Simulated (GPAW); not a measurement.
Crystal: SiO2.

```
Si O
1.0
     3.97557    2.29530    2.61654
    -3.97557    2.29530    2.61654
     0.00000   -4.59060    2.61654
Si O
3 6
Cartesian
  -0.8574 -1.4851 3.9248
  -0.8574 1.4851 3.9248
  1.7148 0.0000 3.9248
  -1.3237 2.2953 2.6165
  2.6496 -0.0013 2.6165
  -1.3259 -2.2940 2.6165
  0.7574 1.3118 3.9248
  0.7574 -1.3118 3.9248
  -1.5148 0.0000 3.9248
```

The cell comes from a database or a generator and needn't be the stable form of this composition.

Program: GPAW 26.7.0. Alike in all runs: task single point; no spin polarisation; cell as given; k mesh 4 × 4 × 4; cutoff (eV) 800; smearing fermi-dirac 0.05 eV.

Order these runs on this cell by their band gap on the k mesh, lowest first.
A. level revPBE; potentials or basis the program's PAW data sets (release 1.2.1) made for this functional, pw
B. level optB88-vdW; potentials or basis GPAW PAW data sets (gpaw-data 1.2.1), pw; older calculator (legacy_gpaw) yes
C. level vdW-DF2; potentials or basis GPAW PAW data sets (gpaw-data 1.2.1), pw
D. level PBEsol; potentials or basis PAW data sets generated in the run's folder for this functional, pw
E. level TB-mBJ; potentials or basis GPAW PAW data sets for LDA (gpaw-data 1.2.1), pw

C (5.26 eV), B (5.59 eV), D (5.78 eV), A (5.95 eV), E (9.25 eV).

Caveats: a model potential gives levels but no total energy (some runs).

A k mesh can miss the band edges.

Runs at the PBE level aren't shown here.

Wall time of the runs with 9 atoms in the input: optB88-vdW single point, 63 s; revPBE single point, 73 s; PBEsol single point, 75 s; vdW-DF2 single point, 76 s; TB-mBJ single point, 8.8 min. They ran on one thread of Arm Neoverse V2. Each time covers all that its run computed. The hosts were shared with other jobs.
